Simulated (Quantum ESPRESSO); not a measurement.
# TiPd (Pm-3m) in Quantum ESPRESSO: reference runs

Aim: a first look at TiPd with PBE, on the cell as given and on a disturbed one.

Program: Quantum ESPRESSO 7.5. These are calculated values, not measurements. Logs are shortened: lines on timing, memory, paths and dates and some standing lists are left out, and cuts for length are marked.

## Step 1: The structure

It takes space group Pm-3m (No. 221, cubic). Conventional cell: a = 3.180 Å, b = 3.180 Å, c = 3.180 Å, α = 90.00°, β = 90.00°, γ = 90.00°. Around Pd (site symmetry m-3m) lie 8 Ti at 2.75 Å. Ti (site symmetry m-3m) has 8 Pd at 2.75 Å as nearest neighbours.

## Step 2: Single point, PBE

File pw.in:

```
&CONTROL
  calculation = 'scf'
  prefix = 'pwscf'
  outdir = './tmp'
  pseudo_dir = './pseudo'
  tprnfor = .true.
  tstress = .true.
  disk_io = 'nowf'
/
&SYSTEM
  ibrav = 0
  nat = 2
  ntyp = 2
  ecutwfc = 60
  ecutrho = 440
  nbnd = 22
  occupations = 'smearing'
  smearing = 'fd'
  degauss = 0.00367493
/
&ELECTRONS
  conv_thr = 4d-10
  electron_maxstep = 120
  mixing_beta = 0.5
/
ATOMIC_SPECIES
Pd   106.4200 Pd_ONCV_PBE-1.0.oncvpsp.upf
Ti    47.8670 ti_pbe_v1.4.uspp.F.UPF
CELL_PARAMETERS angstrom
   3.1800000000    0.0000000000    0.0000000000
   0.0000000000    3.1800000000    0.0000000000
   0.0000000000    0.0000000000    3.1800000000
ATOMIC_POSITIONS crystal
Pd     0.0000000000    0.0000000000    0.0000000000
Ti     0.5000000000    0.5000000000    0.5000000000
K_POINTS automatic
8 8 8 0 0 0
```

Potentials or basis: SSSP 1.3 efficiency PBE.

The run is started by

```bash
$ OMP_NUM_THREADS=1 pw.x -in pw.in > pw.out
```

pw.out:

```text
This program is part of the open-source Quantum ESPRESSO suite
     for quantum simulation of materials; please cite
[... 9 lines left out ...]
     --------------------
     sticks:   dense  smooth     PW     G-vecs:    dense   smooth      PW
     Sum        1265     681    221                33833    13613    2373

     Using Slab Decomposition

     bravais-lattice index     =            0
     lattice parameter (alat)  =       6.0093  a.u.
     unit-cell volume          =     217.0091 (a.u.)^3
     number of atoms/cell      =            2
     number of atomic types    =            2
     number of electrons       =        30.00
     number of Kohn-Sham states=           22
     kinetic-energy cutoff     =      60.0000  Ry
     charge density cutoff     =     440.0000  Ry
     scf convergence threshold =      4.0E-10
     mixing beta               =       0.5000
     number of iterations used =            8  plain     mixing
     Exchange-correlation=  SLA  PW   PBX  PBC
                           (   1   4   3   4   0   0   0)

     celldm(1)=   6.009329  celldm(2)=   0.000000  celldm(3)=   0.000000
     celldm(4)=   0.000000  celldm(5)=   0.000000  celldm(6)=   0.000000

     crystal axes: (cart. coord. in units of alat)
               a(1) = (   1.000000   0.000000   0.000000 )
               a(2) = (   0.000000   1.000000   0.000000 )
               a(3) = (   0.000000   0.000000   1.000000 )

     reciprocal axes: (cart. coord. in units 2 pi/alat)
               b(1) = (  1.000000  0.000000  0.000000 )
               b(2) = (  0.000000  1.000000  0.000000 )
               b(3) = (  0.000000  0.000000  1.000000 )

     PseudoPot. # 1 for Pd read from file:
     Pd_ONCV_PBE-1.0.oncvpsp.upf
     Pseudo is Norm-conserving, Zval = 18.0
     Generated using ONCVPSP code by D. R. Hamann
     Using radial grid of 1410 points,  6 beta functions with:
                l(1) =   0
                l(2) =   0
                l(3) =   1
                l(4) =   1
                l(5) =   2
                l(6) =   2

     PseudoPot. # 2 for Ti read from file:
     ti_pbe_v1.4.uspp.F.UPF
     Pseudo is Ultrasoft + core correction, Zval = 12.0
     Generated by new atomic code, or converted to UPF format
     Using radial grid of  851 points,  6 beta functions with:
                l(1) =   0
                l(2) =   0
                l(3) =   1
                l(4) =   1
                l(5) =   2
                l(6) =   2
     Q(r) pseudized with  6 coefficients,  rinner =    1.000   1.000   1.000
                                                       1.000   1.000

     atomic species   valence    mass     pseudopotential
     Pd               18.00   106.42000     Pd( 1.00)
     Ti               12.00    47.86700     Ti( 1.00)

     48 Sym. Ops., with inversion, found

   Cartesian axes

     site n.     atom                  positions (alat units)
         1        Pd     tau(   1) = (   0.0000000   0.0000000   0.0000000  )
         2        Ti     tau(   2) = (   0.5000000   0.5000000   0.5000000  )

     number of k points=    35  Fermi-Dirac smearing, width (Ry)=  0.0037
                       cart. coord. in units 2pi/alat
        k(    1) = (   0.0000000   0.0000000   0.0000000), wk =   0.0039062
        k(    2) = (   0.0000000   0.0000000   0.1250000), wk =   0.0234375
        k(    3) = (   0.0000000   0.0000000   0.2500000), wk =   0.0234375
        k(    4) = (   0.0000000   0.0000000   0.3750000), wk =   0.0234375
        k(    5) = (   0.0000000   0.0000000  -0.5000000), wk =   0.0117188
        k(    6) = (   0.0000000   0.1250000   0.1250000), wk =   0.0468750
[... 27 lines left out ...]
        k(   34) = (   0.3750000  -0.5000000  -0.5000000), wk =   0.0234375
        k(   35) = (  -0.5000000  -0.5000000  -0.5000000), wk =   0.0039062

     Dense  grid:    33833 G-vectors     FFT dimensions: (  45,  45,  45)

     Smooth grid:    13613 G-vectors     FFT dimensions: (  30,  30,  30)

     Check: negative core charge=   -0.000004

     Initial potential from superposition of free atoms

     starting charge      28.9996, renormalised to      30.0000

     negative rho (up, down):  1.880E-03 0.000E+00
     Starting wfcs are   20 randomized atomic wfcs +    2 random wfcs

     Self-consistent Calculation

     iteration #  1     ecut=    60.00 Ry     beta= 0.50
     Davidson diagonalization with overlap
     ethr =  1.00E-02,  avg # of iterations =  3.1

     negative rho (up, down):  1.250E-04 0.000E+00

     total energy              =    -369.89056935 Ry
     estimated scf accuracy    <       4.28308456 Ry

     iteration #  2     ecut=    60.00 Ry     beta= 0.50
     Davidson diagonalization with overlap
     ethr =  1.00E-02,  avg # of iterations =  2.2

     negative rho (up, down):  9.039E-04 0.000E+00

     total energy              =    -372.46222534 Ry
     estimated scf accuracy    <       7.23304206 Ry
[... 118 lines left out ...]
     iteration # 16     ecut=    60.00 Ry     beta= 0.50
     Davidson diagonalization with overlap
     ethr =  1.66E-10,  avg # of iterations =  1.1

     negative rho (up, down):  1.086E-03 0.000E+00

     total energy              =    -372.52621622 Ry
     estimated scf accuracy    <          3.7E-09 Ry

     iteration # 17     ecut=    60.00 Ry     beta= 0.50
     Davidson diagonalization with overlap
     ethr =  1.24E-11,  avg # of iterations =  1.6

     negative rho (up, down):  1.086E-03 0.000E+00

     End of self-consistent calculation

          k = 0.0000 0.0000 0.0000 (  1743 PWs)   bands (ev):

   -68.0666 -40.4522 -33.7566 -33.7566 -33.7566 -16.6070 -16.6070 -16.6070
     9.8096  12.0097  12.0097  14.0876  14.0876  14.0876  17.5317  17.5317
    19.1872  19.1872  19.1872  25.0750  25.0750  25.0750

          k = 0.0000 0.0000 0.1250 (  1731 PWs)   bands (ev):

   -68.0663 -40.4505 -33.7622 -33.7560 -33.7560 -16.6306 -16.6059 -16.6059
    10.0890  12.1125  12.1690  14.0405  14.0405  14.1385  17.3700  17.5866
    18.8429  18.8429  19.1062  23.8768  25.7659  25.7659

          k = 0.0000 0.0000 0.2500 (  1707 PWs)   bands (ev):

   -68.0654 -40.4466 -33.7757 -33.7545 -33.7545 -16.6873 -16.6032 -16.6032
    10.8601  12.3886  12.5904  13.9309  13.9309  14.2682  16.9514  17.6208
    18.1795  18.1795  18.9042  21.7582  27.4567  27.4567
[... 55 lines left out ...]
          k = 0.0000 0.3750 0.3750 (  1702 PWs)   bands (ev):

   -68.0627 -40.4299 -33.7905 -33.7892 -33.7499 -16.7245 -16.7196 -16.5884
    12.0136  12.2761  13.2954  13.4690  14.3575  15.2789  17.1173  17.6626
    17.7361  18.7247  19.2003  20.2995  24.5292  26.8762

          k = 0.0000 0.3750-0.5000 (  1682 PWs)   bands (ev):

   -68.0624 -40.4277 -33.7961 -33.7899 -33.7494 -16.7427 -16.7184 -16.5863
    11.9630  12.1895  13.2479  13.3084  14.6454  16.1588  16.7620  17.7919
    17.9346  19.0079  19.1369  19.6567  24.8734  25.7003

          k = 0.0000-0.5000-0.5000 (  1692 PWs)   bands (ev):

   -68.0620 -40.4254 -33.7963 -33.7963 -33.7489 -16.7386 -16.7386 -16.5840
    11.8170  12.1258  13.1658  13.1658  15.1615  16.3663  17.5793  17.5793
    17.9516  19.2195  19.2195  19.3330  24.2647  25.0354

          k = 0.1250 0.1250 0.1250 (  1704 PWs)   bands (ev):

   -68.0656 -40.4470 -33.7618 -33.7618 -33.7601 -16.6314 -16.6254 -16.6254
    10.6151  12.3890  12.3890  13.8844  13.8844  14.1980  17.4561  17.4561
    18.0925  18.8191  18.8191  24.8329  24.8329  25.3133

          k = 0.1250 0.1250 0.2500 (  1717 PWs)   bands (ev):

   -68.0648 -40.4427 -33.7754 -33.7603 -33.7597 -16.6825 -16.6239 -16.6228
    11.3055  12.6103  12.7928  13.7315  13.7620  14.1364  17.2191  17.5326
    17.9081  18.1473  18.8720  22.6230  26.2615  26.2904

          k = 0.1250 0.1250 0.3750 (  1701 PWs)   bands (ev):
[... 29 lines left out ...]
          k = 0.1250 0.3750 0.3750 (  1700 PWs)   bands (ev):

   -68.0624 -40.4279 -33.7898 -33.7887 -33.7562 -16.7226 -16.7187 -16.6100
    12.1669  12.5227  13.2197  13.3377  14.3462  15.1239  17.0292  17.3973
    17.8895  19.0037  19.2299  21.0557  24.4921  26.9149

          k = 0.1250 0.3750-0.5000 (  1690 PWs)   bands (ev):

   -68.0620 -40.4257 -33.7955 -33.7892 -33.7556 -16.7414 -16.7174 -16.6081
    12.0845  12.4661  13.1611  13.2290  14.6108  16.1200  16.4726  17.3640
    17.9543  19.1225  19.8919  20.2192  24.8474  25.7117

          k = 0.1250-0.5000-0.5000 (  1688 PWs)   bands (ev):

   -68.0617 -40.4235 -33.7956 -33.7956 -33.7551 -16.7377 -16.7377 -16.6060
    11.9525  12.4019  13.1007  13.1007  15.1679  16.3618  16.9524  16.9524
    18.1066  19.3415  20.1089  20.1089  24.1928  24.9965

          k = 0.2500 0.2500 0.2500 (  1713 PWs)   bands (ev):

   -68.0632 -40.4330 -33.7741 -33.7741 -33.7727 -16.6740 -16.6698 -16.6698
    12.3759  13.1923  13.1923  13.4319  13.4319  13.6621  17.4895  17.4895
    18.2604  18.2604  18.5839  24.2479  24.2479  25.2115

          k = 0.2500 0.2500 0.3750 (  1701 PWs)   bands (ev):

   -68.0624 -40.4281 -33.7885 -33.7728 -33.7725 -16.7229 -16.6673 -16.6650
    12.5418  13.1097  13.2860  13.3629  13.4287  14.4954  17.0421  17.2799
    17.9880  18.7379  19.3852  22.2066  25.7508  25.8165

          k = 0.2500 0.2500-0.5000 (  1710 PWs)   bands (ev):

   -68.0620 -40.4260 -33.7947 -33.7727 -33.7718 -16.7442 -16.6663 -16.6619
    12.4870  13.0564  13.2016  13.4493  13.4715  15.7321  16.0455  17.1690
    17.9253  18.9625  20.3717  20.7585  26.4990  27.2734

          k = 0.2500 0.3750 0.3750 (  1711 PWs)   bands (ev):

   -68.0616 -40.4230 -33.7880 -33.7875 -33.7713 -16.7179 -16.7165 -16.6621
    12.4510  13.0452  13.0604  13.2827  14.3101  14.8304  16.8976  16.9019
    18.3473  18.9220  20.2530  22.4876  24.4359  26.4115

          k = 0.2500 0.3750-0.5000 (  1706 PWs)   bands (ev):

   -68.0612 -40.4209 -33.7940 -33.7875 -33.7707 -16.7382 -16.7149 -16.6604
    12.3610  12.9673  13.0272  13.2608  14.5023  15.9563  15.9996  16.8388
    18.4063  19.1513  21.2783  21.3820  24.8473  25.8228

          k = 0.2500-0.5000-0.5000 (  1692 PWs)   bands (ev):

   -68.0609 -40.4188 -33.7937 -33.7937 -33.7700 -16.7358 -16.7358 -16.6589
    12.2812  12.9492  12.9492  13.1736  15.1835  16.1449  16.1449  16.2962
    18.5432  19.3621  21.6975  21.6975  24.0266  24.9407

          k = 0.3750 0.3750 0.3750 (  1694 PWs)   bands (ev):

   -68.0608 -40.4181 -33.7865 -33.7862 -33.7862 -16.7144 -16.7144 -16.7127
    12.6009  12.8809  12.8809  14.2599  14.2599  14.8007  16.5441  16.5441
    18.9330  18.9330  21.3741  24.1715  24.1715  24.6873

          k = 0.3750 0.3750-0.5000 (  1706 PWs)   bands (ev):

   -68.0604 -40.4160 -33.7925 -33.7859 -33.7855 -16.7351 -16.7135 -16.7113
    12.5807  12.8155  12.8705  14.2346  14.4523  15.6988  15.7649  16.4232
    18.9445  19.2299  22.5834  22.6495  24.8015  25.9448

          k = 0.3750-0.5000-0.5000 (  1688 PWs)   bands (ev):

   -68.0601 -40.4140 -33.7919 -33.7919 -33.7850 -16.7338 -16.7338 -16.7114
    12.6108  12.8048  12.8048  14.2526  15.1991  15.6103  15.6103  16.0141
    19.1045  19.3828  23.5105  23.5105  23.8957  25.0321

          k =-0.5000-0.5000-0.5000 (  1736 PWs)   bands (ev):

   -68.0598 -40.4121 -33.7912 -33.7912 -33.7912 -16.7330 -16.7330 -16.7330
    12.7470  12.7470  12.7470  15.2056  15.2056  15.4255  15.4255  15.4255
    19.3914  19.3914  23.8811  25.2448  25.2448  25.2448

     the Fermi energy is    17.0636 ev

!    total energy              =    -372.52621622 Ry
     estimated scf accuracy    <          1.6E-11 Ry
     smearing contrib. (-TS)   =      -0.00216031 Ry
     internal energy E=F+TS    =    -372.52405591 Ry

     The total energy is F=E-TS. E is the sum of the following terms:
     one-electron contribution =    -130.12716856 Ry
     hartree contribution      =      79.03298344 Ry
     xc contribution           =     -42.81448158 Ry
     ewald contribution        =    -278.61538920 Ry

     convergence has been achieved in  17 iterations

     negative rho (up, down):  1.086E-03 0.000E+00

     Forces acting on atoms (cartesian axes, Ry/au):

     atom    1 type  1   force =     0.00000000    0.00000000    0.00000000
     atom    2 type  2   force =     0.00000000    0.00000000    0.00000000

     Total force =     0.000000     Total SCF correction =     0.000000

     Computing stress (Cartesian axis) and pressure

     negative rho (up, down):  1.086E-03 0.000E+00
          total   stress  (Ry/bohr**3)                   (kbar)     P=       -6.16
  -0.00004186   0.00000000   0.00000000           -6.16        0.00        0.00
   0.00000000  -0.00004186   0.00000000            0.00       -6.16        0.00
   0.00000000   0.00000000  -0.00004186            0.00        0.00       -6.16

=------------------------------------------------------------------------------=
   JOB DONE.
=------------------------------------------------------------------------------=
```

Wall time 30 s (1 thread of Arm Neoverse V1, shared host); peak memory 0.17 GiB.

What came out:

```yaml
Free_energy: -5068.4774 eV
Pressure: -0.6 GPa
Band_gap_on_the_k_mesh: none (metal or under the smearing width)
```

(Continued in part 2 of 2.)
